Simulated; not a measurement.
Computed properties of In2Ge2O7 (C2/m)

All numbers come from an electronic-structure code. The values are computed, non-magnetic, and not measurements.

The cell is In2Ge2O7 (C2/m) from a database of computed structures; cell and atoms were relaxed with r2SCAN. It is monoclinic, C2/m (No. 12); conventional cell a = 6.701 Å, b = 8.823 Å, c = 4.944 Å, β = 102.5°, 12.97 Å³ an atom. In has 6 O at 2.13–2.23 Å; Ge has 4 O at 1.73–1.76 Å; O has 1 Ge at 1.76 Å and 2 In at 2.13–2.23 Å; O has 2 Ge at 1.73 Å; O has 1 Ge at 1.75 Å and 2 In at 2.18 Å.

```cif
data_structure
_symmetry_space_group_name_H-M 'C2/m'
_symmetry_Int_Tables_number 12
_cell_length_a 6.7009
_cell_length_b 8.8231
_cell_length_c 4.9444
_cell_angle_alpha 90.000
_cell_angle_beta 102.474
_cell_angle_gamma 90.000
_cell_volume 285.42
loop_
_atom_site_label
_atom_site_type_symbol
_atom_site_symmetry_multiplicity
_atom_site_Wyckoff_symbol
_atom_site_fract_x
_atom_site_fract_y
_atom_site_fract_z
_atom_site_occupancy
In1 In 4 g 0.50000 0.19285 0.00000 1
Ge1 Ge 4 i 0.76617 0.00000 0.59295 1
O1 O 8 j 0.23991 0.83462 0.21162 1
O2 O 2 c 0.00000 0.00000 0.50000 1
O3 O 4 i 0.40865 0.00000 0.72695 1
```

Band edges at fixed r2SCAN geometry:
```tsv
level	k mesh	gap (eV)	kind	edges	least direct gap (eV)
PBE	6×6×6	2.13	direct	Γ	2.13
PBE+SOC	6×6×6	2.14	direct	Γ	2.14
r2SCAN	6×6×6	2.75	direct	Γ	2.75
HSE06	4×4×4	3.87	direct	Γ	3.87
PBE0	4×4×4	4.58	direct	Γ	4.58
```
PBE: smearing of 0.02 eV; the others have fixed occupations.
Wave cutoffs: 420 eV, 500 eV (r2SCAN).

With HSE06 the gap is 3.87 eV and direct, at Γ. Spin-orbit coupling changes the PBE gap by +0.002 eV, to 2.14 eV.

r2SCAN covers 35 % of the step from PBE to HSE06. Spin-orbit coupling moves the least or the direct gap by up to 0.01 eV, so it can be left out where a tenth of an eV counts. Among these functionals the gap stays direct.

On the PBEsol cell (a = 6.654 Å, b = 8.869 Å, c = 4.961 Å, β = 102.1°), with PBEsol: One optical level at Γ is imaginary (66i cm⁻¹, printed negative). The program warns that the force constants, and all that is formed from them, aren't settled on this k mesh, so whether the cell is unstable needs a finer one. The electronic dielectric tensor ε∞ is 4.19, 3.92 and 3.88 along x, y and z. Born charges, averaged over directions: In +3.41, Ge +3.68, O -2.10 to -1.98 e. The program notes that the ground state's band table doesn't vouch for all the bands that the response reads.

Only the levels marked +SOC include spin-orbit coupling.

The meshes of the hybrids are coarse, so their gaps aren't converged to the digits shown.

Time and hardware: 9 timed runs behind this took 5 to 77 s of wall time each (median 53 s), on one NVIDIA H100 GPU, with 2 threads of AMD EPYC 7R13 (Zen 3). Among them: r2SCAN single point, 5 s; PBE band structure, 8.4 s; r2SCAN relaxation, 53 s; HSE06 single point, 62 s; PBE relaxation, 76 s; PBE0 single point, 77 s. The times give a sense of scale, and aren't a controlled comparison. The hosts were shared, so the times are rough. The program was a development build.
